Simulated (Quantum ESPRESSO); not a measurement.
AlRh:

```
Rh Al
1.0
     2.97732    0.00000    0.00000
     0.00000    2.97732    0.00000
     0.00000    0.00000    2.97732
Rh Al
1 1
Direct
  0.50000 0.50000 0.50000
  0.00000 0.00000 0.00000
```

The cell comes from a database or a generator and needn't be the stable form of this composition.

```yaml
Program: Quantum ESPRESSO 7.5
Task: phonons
Functional: LDA
Potentials_or_basis: GBRV 1.5 LDA
Cutoff: 612 eV
Density_cutoff: 4898 eV
k_mesh: 6 × 6 × 6
Occupations: methfessel-paxton, width 0.136 eV
Spin: no spin polarisation
Form_of_the_LDA_correlation: PZ81
Mixing_beta: 0.5
Most_SCF_iterations: 120
SCF_threshold: 4e-10 Ry
Diago_david_ndim: 3
```

At R the frequencies are 182 182 182 323 323 323 cm⁻¹, at a pressure of -5.6 GPa.

Question: How do the modes respond when the cell is scaled evenly, at fixed shape?

Answer: The highest mode has a Grüneisen parameter of 1.89 and moves by +3.0 cm⁻¹ per GPa. None of the listed modes softens on compression. The pressures give a bulk modulus of about 201 GPa.

Frequencies at 99 % and 101 % of the volume (pressures -3.6 and -7.6 GPa), ions relaxed:
| mode | 99 % (cm⁻¹) | 101 % (cm⁻¹) | Grüneisen parameter |
| --- | --- | --- | --- |
| 1 | 186.5 | 177.0 | 2.61 |
| 2 | 186.5 | 177.0 | 2.61 |
| 3 | 186.5 | 177.0 | 2.61 |
| 4 | 328.8 | 316.6 | 1.89 |
| 5 | 328.8 | 316.6 | 1.89 |
| 6 | 328.8 | 316.6 | 1.89 |

Modes are matched by their order; those that don't vary smoothly over the three volumes are left out.

Caveat: the k mesh is coarse; the mesh is thin for the phonons of a metal; the cell is more than 3 GPa from zero pressure, which shifts response properties.

The LDA phonon run behind this took 2.8 min of wall time on one thread of AMD EPYC 7R43 (Zen 3). The host was shared with other jobs, which can slow a run.
